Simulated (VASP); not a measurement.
# AlAs (P6_3mc) in VASP: notebook, part 2 of 2

VASP 6.6.1. Earlier steps stand in the parts before.

## 3. Single point, PBE (strain +0.040 along x and y, -0.080 along z, atoms carried along)

The input, INCAR:

```
ALGO = Normal
EDIFF = 1E-7
ENCUT = 520
GGA = PE
ISIF = 2
ISMEAR = 0
LASPH = True
LCHARG = False
LREAL = False
LWAVE = False
NBANDS = 16
NELM = 100
PREC = Accurate
SIGMA = 0.05
```

The input, KPOINTS:

```
k-points
0
Gamma
  9 9 4
```

The input, POSCAR:

```
AlAs
1.0
    4.1624898141      0.0000000000      0.0000000000
   -2.0812449070      3.6048219220      0.0000000000
    0.0000000000      0.0000000000      6.0515806000
Al As
2 2
Direct
    0.3333333333      0.6666666667      0.0006830000
    0.6666666667      0.3333333333      0.5006830000
    0.3333333333      0.6666666667      0.3753170000
    0.6666666667      0.3333333333      0.8753170000
```

Potentials or basis: VASP PAW PBE potentials, release 64 (Al, As).

Launch:

```console
cat potpaw_PBE.64/Al/POTCAR potpaw_PBE.64/As/POTCAR > POTCAR
mpirun -np 1 vasp_std > vasp.out
```

OUTCAR:

```text
EDIFF = 1E-7
   ENCUT = 520
   GGA = PE
   ISIF = 2
   ISMEAR = 0
   LASPH = True
   LREAL = False
   NELM = 100
   PREC = Accurate

 ion  position               nearest neighbor table
   1  0.333  0.667  0.001-   3 2.27   4 2.52   4 2.52   4 2.52
   2  0.667  0.333  0.501-   4 2.27   3 2.52   3 2.52   3 2.52
   3  0.333  0.667  0.375-   1 2.27   2 2.52   2 2.52   2 2.52
   4  0.667  0.333  0.875-   2 2.27   1 2.52   1 2.52   1 2.52

  LATTYP: Found a hexagonal cell.
 ALAT       =     4.1624898141
 C/A-ratio  =     1.4538367348

  Lattice vectors:

 A1 = (   4.1624898141,   0.0000000000,   0.0000000000)
 A2 = (  -2.0812449070,   3.6048219220,   0.0000000000)
 A3 = (   0.0000000000,   0.0000000000,   6.0515806000)

Analysis of symmetry for initial positions (statically):
=====================================================================
 Subroutine PRICEL returns:
 Original cell was already a primitive cell.

 Routine SETGRP: Setting up the symmetry group for a
 hexagonal supercell.

 Subroutine GETGRP returns: Found 12 space group operations
 (whereof  6 operations were pure point group operations)
[... 175 lines left out ...]
 cond. band min:       4.7636298334   @ k =   0.0000   0.0000   0.0000
 fundamental gap:      0.7654233881
 Fermi energy:         4.1957203228

 k-point     1 :       0.0000    0.0000    0.0000
  band No.  band energies     occupation
      1      -8.0344      2.00000
      2      -6.1386      2.00000
      3      -1.6776      2.00000
      4       2.4718      2.00000
      5       2.4718      2.00000
      6       3.9214      2.00000
[... 433 lines left out ...]
      3      -1.1739      2.00000
      4      -1.1739      2.00000
      5       0.0225      2.00000
      6       1.5081      2.00000
[... 8 lines left out ...]
     15      11.6083      0.00000
     16      11.6083      0.00000

 [... further k-points ...]

------------------------ aborting loop because EDIFF is reached ----------------------------------------

  FORCE on cell =-STRESS in cart. coord.  units (eV):
  Direction    XX          YY          ZZ          XY          YZ          ZX
  --------------------------------------------------------------------------------------
  -------------------------------------------------------------------------------------
  Total       -1.9124173     -1.9124173     11.5409669     -0.0000000      0.0000000      0.0000000
  in kB      -33.7432905    -33.7432905    203.6324362     -0.0000000      0.0000000      0.0000000
  external PRESSURE =      45.3819517 kB  Pullay stress =       0.0000000 kB

 VOLUME and BASIS-vectors are now :
 -----------------------------------------------------------------------------
  energy-cutoff  :      520.00
  volume of cell :       90.80
      direct lattice vectors                 reciprocal lattice vectors
     4.162489814  0.000000000  0.000000000     0.240240828  0.138703107  0.000000000
    -2.081244907  3.604821922  0.000000000     0.000000000  0.277406214  0.000000000
     0.000000000  0.000000000  6.051580600     0.000000000  0.000000000  0.165246085

 POSITION                                       TOTAL-FORCE (eV/Angst)
 -----------------------------------------------------------------------------------
     -0.00000      2.40321      0.00413         0.000000     -0.000000     -1.718495
      2.08124      1.20161      3.02992        -0.000000      0.000000     -1.718495
     -0.00000      2.40321      2.27126         0.000000      0.000000      1.718495
      2.08124      1.20161      5.29705         0.000000     -0.000000      1.718495
 -----------------------------------------------------------------------------------
    total drift:                               -0.000000     -0.000000     -0.000156

  FREE ENERGIE OF THE ION-ELECTRON SYSTEM (eV)
  ---------------------------------------------------
  free  energy   TOTEN  =       -18.2078030564 eV

  energy  without entropy=      -18.2078030563  energy(sigma->0) =      -18.20780306
```

OSZICAR:

```text
N       E                     dE             d eps       ncg     rms          rms(c)
DAV:   1     0.400215976371E+02    0.40022E+02   -0.57319E+03  1152   0.807E+02
DAV:   2    -0.155759365969E+02   -0.55598E+02   -0.50135E+02  1576   0.120E+02
DAV:   3    -0.187178800931E+02   -0.31419E+01   -0.31242E+01  1536   0.298E+01
DAV:   4    -0.187516803191E+02   -0.33800E-01   -0.33796E-01  1392   0.373E+00
DAV:   5    -0.187524191277E+02   -0.73881E-03   -0.73880E-03  1712   0.559E-01    0.474E+00
DAV:   6    -0.182923037313E+02    0.46012E+00   -0.47764E-01  1360   0.315E+00    0.271E+00
DAV:   7    -0.182057070156E+02    0.86597E-01   -0.31033E-01  1560   0.253E+00    0.922E-01
DAV:   8    -0.182069538089E+02   -0.12468E-02   -0.19812E-02  1256   0.768E-01    0.175E-01
DAV:   9    -0.182074682600E+02   -0.51445E-03   -0.95450E-04  1600   0.185E-01    0.835E-02
DAV:  10    -0.182077905415E+02   -0.32228E-03   -0.41695E-04  1288   0.110E-01    0.145E-02
DAV:  11    -0.182078011877E+02   -0.10646E-04   -0.38380E-05  1584   0.327E-02    0.115E-02
DAV:  12    -0.182078020486E+02   -0.86090E-06   -0.47747E-06  1336   0.121E-02    0.407E-03
DAV:  13    -0.182078028742E+02   -0.82562E-06   -0.14714E-06  1496   0.635E-03    0.194E-03
DAV:  14    -0.182078030462E+02   -0.17191E-06   -0.19918E-07  1296   0.251E-03    0.640E-04
DAV:  15    -0.182078030564E+02   -0.10202E-07   -0.23711E-08   792   0.756E-04
   1 F= -.18207803E+02 E0= -.18207803E+02  d E =-.145485E-10
```

Run time: 57 s. Hardware: 1 thread of AMD EPYC 7R13 (Zen 3), shared host; peak memory 0.19 GiB.

What came out:

```yaml
Free_energy: -18.2078 eV
Pressure: 4.5 GPa
Largest_force: 1.718 eV/Å
Band_gap_on_the_k_mesh: 0.77 eV, direct
```

Forces on the atoms (eV/Å):
```
Al   0.000  0.000 -1.718
Al   0.000  0.000 -1.718
As   0.000  0.000  1.718
As   0.000  0.000  1.718
```

Levels at points of the mesh, in eV from the valence-band top:
| k point | band 4 | band 5 | band 6 | band 7 | band 8 | band 9 | band 10 | band 11 | band 12 | band 13 |
| --- | --- | --- | --- | --- | --- | --- | --- | --- | --- | --- |
| (0.00, 0.00, 0.00) | -1.53 | -1.53 | -0.08 | -0.08 | 0.00 | 0.77 | 1.98 | 3.46 | 3.46 | 5.62 |
| (0.00, 0.00, 0.50) | -3.25 | -0.90 | -0.90 | -0.90 | -0.90 | 1.98 | 1.98 | 4.13 | 4.13 | 4.13 |

Caveat: an odd mesh through Γ misses points on the zone boundary, where band edges often lie; forces of over 1 eV/Å show positions far from the minimum, so gaps and moduli don't describe the material at rest.

## 4. Single point, PBE (strain +0.000 along x and y, -0.080 along z, atoms carried along)

The input, INCAR:

```
ALGO = Fast
EDIFF = 1E-7
ENCUT = 520
GGA = PE
ISIF = 2
ISMEAR = 0
LASPH = T
LCHARG = F
LREAL = F
LWAVE = F
NBANDS = 16
NELM = 80
PREC = Accurate
SIGMA = 0.05
```

KPOINTS is that of step 3.

Changes to POSCAR since step 3:

```diff
@@ -2,4 +2,4 @@
 1.0
-    4.1624898141      0.0000000000      0.0000000000
-   -2.0812449070      3.6048219220      0.0000000000
+    4.0023940520      0.0000000000      0.0000000000
+   -2.0011970260      3.4661749250      0.0000000000
     0.0000000000      0.0000000000      6.0515806000
```

Launch:

```console
cat potpaw_PBE.64/Al/POTCAR potpaw_PBE.64/As/POTCAR > POTCAR
mpirun -np 1 vasp_std > vasp.out
```

Run time: 69 s. Hardware: 1 thread of AMD EPYC 7R13 (Zen 3), shared host; peak memory 0.18 GiB.

The run converged. Its results:

| Property | Result |
| --- | --- |
| Free energy | -18.1982 eV |
| Pressure | 10.9 GPa |
| Largest force | 1.360 eV/Å |
| Band gap on the k mesh | 1.25 eV, direct |

Forces in eV/Å, atoms in the order of the input:
```
Al   0.000  0.000 -1.360
Al   0.000  0.000 -1.360
As   0.000  0.000  1.360
As   0.000  0.000  1.360
```

Stress tensor (GPa, compression positive):
```
 4.45  0.00  0.00
 0.00  4.45  0.00
 0.00  0.00 23.82
```

Levels at points of the mesh, in eV from the valence-band top:
```csv
k point,band 5,band 6,band 7,band 8,band 9,band 10,band 11,band 12
"(0.00, 0.00, 0.00)",-1.49,-0.11,-0.11,0.00,1.25,2.68,3.66,3.66
"(0.00, 0.00, 0.50)",-0.89,-0.89,-0.89,-0.89,2.35,2.35,4.30,4.30
```

Caveat: an odd mesh through Γ misses points on the zone boundary, where band edges often lie; forces of over 1 eV/Å show positions far from the minimum, so gaps and moduli don't describe the material at rest.

## 5. Summary

| cell | gap on the mesh (eV) | pressure (GPa) | largest force (eV/Å) |
| --- | --- | --- | --- |
| strain -0.080 along x and y, +0.040 along z, atoms carried along | 1.43 | 17.0 | 1.48 |
| strain +0.040 along x and y, -0.080 along z, atoms carried along | 0.77 | 4.5 | 1.72 |
| strain +0.000 along x and y, -0.080 along z, atoms carried along | 1.25 | 10.9 | 1.36 |

Alike in all rows: task single point; level PBE; potentials or basis VASP PAW PBE potentials, release 64 (Al, As); no spin polarisation; k mesh 9 × 9 × 4; cutoff (eV) 520; smearing gaussian 0.05 eV.

Caveats: an odd mesh through Γ misses points on the zone boundary, where band edges often lie; forces of over 1 eV/Å show positions far from the minimum, so gaps and moduli don't describe the material at rest; so large a pressure means that the cell lies far from this level's equilibrium, or that cutoff or potentials fall short (some runs).

Total energies depend on the potentials used, so only differences within one code and one set of settings carry meaning.
